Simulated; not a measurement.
## BaO: the effect of functional

The system is BaO.

```
CELL_PARAMETERS angstrom
0.00000 2.76821 2.76821
2.76821 0.00000 2.76821
2.76821 2.76821 0.00000
ATOMIC_POSITIONS crystal
Ba 0.00000 0.00000 0.00000
O 0.50000 0.50000 0.50000
```

The cell isn't the ideal one: volume scaled by 1.02.

Alike in all runs:

- Program: an electronic-structure code
- Task: single point
- Potentials or basis: all-electron LAPW, scalar-relativistic
- Cutoff: 195 eV (chosen from the basis error)
- Basis error allowed: 0.001 eV/atom
- k mesh: 8 × 8 × 8
- Occupations: fermi-dirac, width 0.05 eV
- Spin: no spin polarisation

| functional | gap on the mesh (eV) | pressure (GPa) |
| --- | --- | --- |
| LDA | ? | ? |
| PBEsol | 1.93 | -1.8 |
| r2SCAN | 2.36 | 0.3 |

What does the run with functional LDA give?

gap on the mesh 1.90 eV; pressure -4.2 GPa.

Caveats: spin-orbit coupling is left out, which moves the levels of the heavy elements.

A k mesh can miss the band edges.

Runs at the PBE level aren't shown here.

Wall-clock times with 2 atoms in the input: LDA single point, 3.2 s; PBEsol single point, 3.3 s; r2SCAN single point, 4.3 s. They ran on one thread of Intel Xeon 6975P-C (Granite Rapids). The times give a sense of scale, and aren't a controlled comparison. The hosts were shared with other jobs. The program was a development build.
